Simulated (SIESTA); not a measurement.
SiO2:

```xyz
6
Lattice="4.2332 0.0000 0.0000 0.0000 4.2332 0.0000 0.0000 0.0000 2.6935" Properties=species:S:1:pos:R:3 pbc="T T T"
Si    0.0000    0.0000    0.0000
Si    2.1166    2.1166    1.3467
O     3.4155    0.8177    1.3467
O     1.2989    1.2989    0.0000
O     0.8177    3.4155    1.3467
O     2.9343    2.9343    0.0000
```

The cell comes from a database or a generator and needn't be the stable form of this composition.

Base run:

* Program: SIESTA 5.4.2
* Functional: PBEsol
* Potentials or basis: PseudoDojo 0.4 standard (PBEsol files)
* Basis: DZP (energy shift 0.003 Ry)
* Grid cutoff: 800 Ry
* Energy shift: 0.003 Ry
* k mesh: 6 × 6 × 10
* Occupations: fermi-dirac, width 0.05 eV
* Spin: no spin polarisation

Its results: band gap on the k mesh 4.90 eV, direct; pressure -4.3 GPa; largest force 0.005 eV/Å.

Problem. The run is repeated on the same cell with these changes: functional from PBEsol to PBE; potentials or basis from PseudoDojo 0.4 standard (PBEsol files) to PseudoDojo 0.4 standard (PBE files). What comes out?

Solution. Band gap on the k mesh 4.94 eV, direct; pressure 2.4 GPa; largest force 0.043 eV/Å.

Caveats: the basis of atomic orbitals isn't converged, which shifts pressures, moduli and gaps.

Wall-clock times with 6 atoms in the input: PBEsol band structure, 2.4 min; PBE band structure, 2.5 min. They ran on one thread of Arm Neoverse V1. Launch command: `siesta SiO2.fdf > SiO2.out 2>&1`. The times give a sense of scale, and aren't a controlled comparison. The hosts were shared with other jobs.
